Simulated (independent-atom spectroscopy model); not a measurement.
Simulated for a thin specimen: atoms × partial cross section (first Born approximation, Dirac-Hartree-Slater continuum), single scattering, no white lines or giant resonances. Listed are K, p, d and f edges from 35 to 3200 eV; where a pair is split by more than 0.35 of the window only the lower edge is given, and overlap of windows is ignored. Conditions: 300 keV beam, collection semi-angle 20 mrad, window 50 eV.

Question: Which composition gives this spectrum?

```
edge (eV)  relative intensity
       40               100.0
      103                 2.8
      295                 2.3
      573                 1.0
      821               0.070
```

In this model the signal per atom, relative to the largest, is 1.00 for the peak at 40, 0.0226 for the peak at 295.

A. K₂Te
B. KTe
C. K₂Te₃
D. K₅Te₃

Answer: B. Assignments: 40 Te N4,5, 103 Te N2,3, 295 K L2,3, 573 Te M4,5, 821 Te M3. Intensity over signal per atom gives Te 100.0/1.00 ≈ 100, K 2.3/0.0226 ≈ 100, in the ratio 1 : 1.
